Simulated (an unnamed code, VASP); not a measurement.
**Two plane-wave programs on CdO (Monteponite)**

```
Cd O
1.0
     0.00000    2.34950    2.34950
     2.34950    0.00000    2.34950
     2.34950    2.34950    0.00000
Cd O
1 1
Direct
  0.00000 0.00000 0.00000
  0.50000 0.50000 0.50000
```

Alike in both runs: task band structure; functional r2SCAN0; k mesh 5 × 5 × 5; occupations fermi-dirac, width 0.05 eV; no spin polarisation.

```csv
,VASP,unnamed code
version,VASP 6.6.1,unnamed code
potentials or method,"VASP PAW PBE potentials, release 64 (Cd, O)",unnamed-code PAW
plane-wave cutoff (eV),520,500
valence electrons in the cell,18,26
```

|  | VASP | unnamed code | unnamed code less VASP |
| --- | --- | --- | --- |
| gap on the k mesh at the Fermi level (eV) | 2.09 | 2.13 | +0.043 |
| least direct gap on the mesh (eV) | 3.33 | 3.39 | +0.059 |
| gap along the band path (eV) | 1.97 | 2.00 | +0.033 |
| pressure (GPa) | -0.7 | -2.5 | -1.84 |

The two sets of potentials don't hold the same shells in valence.

Caveats: the k mesh is coarse (spacing up to 0.46 Å⁻¹), so the values aren't converged, least of all with exact exchange; the PAW data sets were made with another functional, which shifts forces and pressure a little (VASP); the mesh misses the band edges, which the band path finds closer together (VASP); the k mesh misses the band edges, so the gap on the mesh is wider than the one along the path (unnamed code); the PAW data sets come from PBE, with cores solved anew for the run's functional, which leaves a small shift of forces and pressure (unnamed code); the thresholds are loose for stress (unnamed code).

Cost of the runs:

- unnamed code: 52 s of wall time on 2 threads of an AMD EPYC 9R14 (Zen 4), started by `dft run input.yaml --threads 2 --pin off --max-ram 5632MiB --backend cpu --events-out ev --progress --plain --runs-dir out`.

Each time is that of a single run on a host shared with other jobs, which can slow it. A run may also have computed things that aren't shown. The unnamed code was a development build.
